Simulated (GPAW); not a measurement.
Write an ASE script for GPAW 26.7.0 that does the following.

```
Task                : relaxation of cell and atoms
Functional          : PBEsol
Potentials or basis : PAW data sets generated in the run's folder for this functional
Cutoff              : 600 eV
Basis               : pw
k mesh              : 6 × 6 × 3
Occupations         : fermi-dirac, width 0.05 eV
Spin                : no spin polarisation
Target pressure     : 30 GPa
Maxiter             : 150
Optimizer           : BFGS
Fmax                : 0.02 eV/Å
Max steps           : 60
Target pressure     : 30 GPa
Convergence         : density=1e-05 forces=0.0001
```

The system is TiSe.

```
Se Ti
1.0
     3.55900    0.00000    0.00000
    -1.77950    3.08218    0.00000
     0.00000    0.00000    6.22000
Se Ti
2 2
Cartesian
  1.7795 1.0274 4.6650
  0.0000 2.0548 1.5550
  0.0000 0.0000 3.1100
  0.0000 0.0000 0.0000
```

The input as run:

run.py

```python
from ase import Atoms
from ase.filters import FrechetCellFilter
from ase.io import write
from ase.optimize import BFGS
from ase.units import GPa
from gpaw import GPAW, PW, setup_paths

setup_paths.insert(0, '.')

atoms = Atoms(['Se', 'Se', 'Ti', 'Ti'],
              cell=[[3.559, 0.0, 0.0],
                    [-1.7795, 3.0821844121, 0.0],
                    [0.0, 0.0, 6.22]],
              scaled_positions=[[0.6666666667, 0.3333333333, 0.75],
                                [0.3333333333, 0.6666666667, 0.25],
                                [0.0, 0.0, 0.5],
                                [0.0, 0.0, 0.0]],
              pbc=True)

calc = GPAW(mode=PW(600),
            xc='PBEsol',
            kpts={'size': (6, 6, 3), 'gamma': True},
            occupations={'name': 'fermi-dirac', 'width': 0.05},
            nbands=34,
            convergence={'density': 1e-05, 'forces': 0.0001},
            maxiter=150,
            txt='gpaw.txt')
atoms.calc = calc
opt = BFGS(FrechetCellFilter(atoms, scalar_pressure=30 * GPa), trajectory='relax.traj', logfile='-')
done = opt.run(fmax=0.02, steps=60)
calc.write('gs.gpw')
write('result.traj', atoms)
print('Converged:', done)
print('Cell:', atoms.cell.cellpar().round(4))
print('Volume:', round(atoms.get_volume(), 4))
print(atoms.get_scaled_positions().round(5))
```

Potentials or basis: PAW data sets generated in the run's folder for this functional, pw.

Run with:

```console
$ gpaw-setup -f PBEsol Se Ti
$ OMP_NUM_THREADS=1 python run.py
```

Results of the run:

| Item | Value |
| --- | --- |
| Relaxed volume | 13.97 Å³/atom |
| Relaxed cell | a = 3.137 Å, b = 3.137 Å, c = 6.555 Å, α = 90.00°, β = 90.00°, γ = 120.00° |
| Space group after relaxing (to 0.05 Å) | P6_3/mmc (No. 194) |
| Energy change on relaxing (the enthalpy is what falls) | +154.2 meV/atom |
| Ionic steps | 9 |
| Pressure after relaxing | 30.0 GPa |
| Band gap on the k mesh | none (metal or under the smearing width) |

Caveat: the real-space grid changes only in steps as the cell moves; the volume moved by over 15 % at a fixed basis, so the end points are rough.

It took 3.1 min on 1 thread of Arm Neoverse V2, with other jobs on the host, peak memory 0.28 GiB.
